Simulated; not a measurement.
Compressing HfSi: a fit and a missing row

HfSi, Pnma, a = 6.897 Å, b = 3.795 Å, c = 5.248 Å. The structure is a COD entry; whether it is the stable form wasn't checked. The program: PBE, PAW, 420 eV, Γ-centred 6×10×8 mesh on 8 atoms, Gaussian smearing 0.10 eV; no spin polarisation. Shape and atoms are relaxed at each volume; pressure is positive in compression.

| V (Å³/atom) | P (GPa) |
| --- | --- |
| 15.109 | ? |
| 15.624 | 17.08 |
| 16.139 | 10.48 |
| 16.654 | 4.84 |
| 17.169 | 0.00 |
| 17.684 | -4.13 |
| 18.199 | -7.67 |
| 18.886 | -11.58 |

Problem. Take V0 = 17.169 Å³/atom, fit the third-order Birch–Murnaghan form to the other rows, and predict the missing pressure.

Solution. With the Eulerian strain f = ½[(V0/V)^(2/3) − 1] and y = P/[3f(1 + 2f)^(5/2)], the form is the line y = B0 + 1.5 B0 (B0′ − 4) f. Rows (f, y): 0.03244, 150.0; 0.02105, 149.7; 0.01026, 149.5; -0.00976, 148.2; -0.01905, 147.9; -0.03078, 147.0. Means f = 0.0006933, y = 148.72; Σ(Δf)² = 0.003003, ΣΔfΔy = 0.1438; the slope is their ratio. y = 148.7 + 47.88 f GPa, so B0 = 148.7 GPa and B0′ = 4 + 2 × (47.88)/(3 × 148.7) = 4.21. At V = 15.109, f = 0.04447, y = 150.83 and P = 24.90 GPa. The run gave 24.79 GPa, so the fit is 0.11 GPa too high, a small miss on the scale of the series.

Spin–orbit coupling is left out, which can shift energies with elements as heavy as these.

Wall time of the runs with 8 atoms in the input, where recorded: PBE fixed-volume relaxation (7 runs), 1.7 to 2.2 min each; PBE cell relaxation, 2 min. They ran on 2 threads of Intel Xeon Platinum 8488C (Sapphire Rapids). The times give a sense of scale, and aren't a controlled comparison. The hosts were shared with other jobs. The program was a development build.
